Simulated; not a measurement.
TaRu:

```xyz
2
Lattice="3.0530 0.0000 0.0000 0.0000 3.0530 0.0000 0.0000 0.0000 3.3890" Properties=species:S:1:pos:R:3 pbc="T T T"
Ta    1.5265    1.5265    1.6945
Ru    0.0000    0.0000    0.0000
```

| Quantity | Value |
| --- | --- |
| Program | unnamed code |
| Task | relaxation of cell and atoms |
| Functional | HSE06 |
| Potentials or basis | built-in PAW |
| Cutoff | 420 eV (not typed: the program's choice for these potentials) |
| k mesh | 5 × 5 × 4 |
| Occupations | fermi-dirac, width 0.05 eV |
| Spin | no spin polarisation |

At the start: volume 15.79 Å³/atom.

Q: How do energy, volume and symmetry change on relaxing?

A: It ends after 5 steps and the volume is 15.64 Å³/atom (-1.0 %); space group P4/mmm (No. 123, to 0.05 Å).

The path:
| step | energy change (eV) | largest force (eV/Å) | volume (Å³) |
| --- | --- | --- | --- |
| 1 | 0.0000 | 0.0000 | 31.59 |
| 2 | -0.0064 | 0.0000 | 31.25 |
| 3 | -0.0071 | 0.0000 | 31.28 |
| 4 | -0.0071 | 0.0000 | 31.27 |
| 5 | -0.0069 | 0.0000 | 31.27 |

Final structure:
```xyz
2
Lattice="3.0288 0.0000 0.0000 0.0000 3.0288 0.0000 0.0000 0.0000 3.4091" Properties=species:S:1:pos:R:3 pbc="T T T"
Ta    1.5144    1.5144    1.7046
Ru    0.0000    0.0000    0.0000
```

Caveat: the k mesh is coarse (spacing up to 0.46 Å⁻¹), so the values aren't converged, least of all with exact exchange; the plane-wave basis is chosen anew once the cell has moved, so the energies of steps on either side of that aren't comparable; the PAW data sets come from PBE, with cores solved anew for the run's functional, which leaves a small shift of forces and pressure.

Timing: the HSE06 cell relaxation behind this (2 atoms in its input) took 50 s of wall time on one NVIDIA H100 GPU, with 2 threads of AMD EPYC 7R13 (Zen 3). The host was shared with other jobs. The program was a development build.
